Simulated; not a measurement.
The system is CuO.

```xyz
8
Lattice="-2.3418 1.7113 0.0000 0.8500 0.0000 -5.0579 -2.3418 -5.1339 0.0000" Properties=species:S:1:pos:R:3 pbc="T T T"
Cu   -1.1500   -0.8247   -0.0030
Cu   -3.4919   -2.5360   -0.0030
Cu   -3.0669   -0.8247   -2.5320
Cu   -3.0669   -4.2473   -2.5320
O    -1.6834   -0.2483   -3.7964
O    -1.6834   -3.6709   -3.7964
O    -2.1084    0.3103   -1.2675
O    -2.2756   -3.3602   -1.2432
```

Base run:

```yaml
Program: an electronic-structure code
Functional: PBE
Potentials_or_basis: built-in PAW
Cutoff: 300 eV
Density_cutoff: 1200 eV
k_mesh: 9 × 5 × 5
Occupations: fermi-dirac, width 0.05 eV
Spin: no spin polarisation
```

Its results: band gap on the k mesh none (metal or under the smearing width); pressure 7.4 GPa; largest force 2.697 eV/Å.

Task: The run is repeated on the same cell with these changes: functional from PBE to PBEsol; cutoff from 300 eV to 420 eV (not typed: the program's choice for these potentials); hubbard terms from none to Cu d U = 5.3 eV; hubbard projectors from none to ortho-atomic (the default). What comes out?

Result: Band gap on the k mesh none (metal or under the smearing width); pressure 3.1 GPa; largest force 2.599 eV/Å.

Several settings changed at once, so the effect can't be laid on one alone.

Caveats: the run has no spin polarisation; forces of over 1 eV/Å show positions far from the minimum, so gaps and moduli don't describe the material at rest; the pressure holds a Pulay correction of +41.5 GPa for the finite cutoff (some runs); semilocal functionals often make such compounds metallic where correlation or magnetic order opens a gap, which also shifts bond lengths (some runs); the cutoff lies under the one recommended for these potentials (some runs); U without spin polarisation on a metal has little footing (some runs); the PAW data sets come from PBE, with cores solved anew for the run's functional, which leaves a small shift of forces and pressure (some runs).

Wall-clock times with 8 atoms in the input: PBE single point, 9.9 s; PBEsol+U band structure, 48 s. They ran on 4 threads of Arm Neoverse V1. Launch command: `dft run input.yaml --threads 4 --pin off --max-ram 11264MiB --backend cpu --events-out ev --progress --plain --runs-dir out`. This isn't a like-for-like benchmark. The hosts were shared, so the times are rough. The program was a development build.
